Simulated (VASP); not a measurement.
CsFeS2:

```
CELL_PARAMETERS angstrom
0.00000 0.00000 5.43842
7.15424 0.00000 0.00000
3.57712 5.98026 -2.71921
ATOMIC_POSITIONS crystal
S 0.00000 0.24400 0.00000
S 0.00000 0.75600 0.00000
S 0.65100 0.84900 0.30200
S 0.34900 0.15100 0.69800
Cs 0.32900 0.67100 0.65800
Cs 0.67100 0.32900 0.34200
Fe 0.24200 0.00000 0.00000
Fe 0.75800 0.00000 0.00000
```

Base run:

| Quantity | Value |
| --- | --- |
| Program | VASP 6.6.1 |
| Functional | PBE |
| Potentials or basis | VASP PAW PBE potentials, release 64 (S, Cs_sv, Fe) |
| Cutoff | 520 eV |
| k mesh | 4 × 4 × 4 |
| Occupations | fermi-dirac, width 0.1 eV |
| Spin | no spin polarisation |

Its results: band gap on the k mesh none (metal or under the smearing width); pressure -4.0 GPa; largest force 1.784 eV/Å.

Task: The run is repeated on the same cell with these changes: further incar settings from ALGO = Normal; EDIFF = 1e-07; NBANDS = 39 to ALGO = Normal; EDIFF = 1e-06; NBANDS = 39; ISYM = 0; hubbard terms from none to Fe d U = 3.0 eV. What comes out?

Result: Band gap on the k mesh none (metal or under the smearing width); pressure -2.9 GPa; largest force 1.886 eV/Å.

Caveats: the run has no spin polarisation; forces of over 1 eV/Å show positions far from the minimum, so gaps and moduli don't describe the material at rest; U without spin polarisation on a metal has little footing (some runs).

Wall time of the runs with 8 atoms in the input: PBE single point, 2.9 min; PBE+U single point, 15 min. They ran on one MPI rank of AMD EPYC 7R13 (Zen 3). Launch command: `mpirun -np 1 vasp_std > vasp.out`. This isn't a like-for-like benchmark. The hosts were shared with other jobs, which can slow a run.
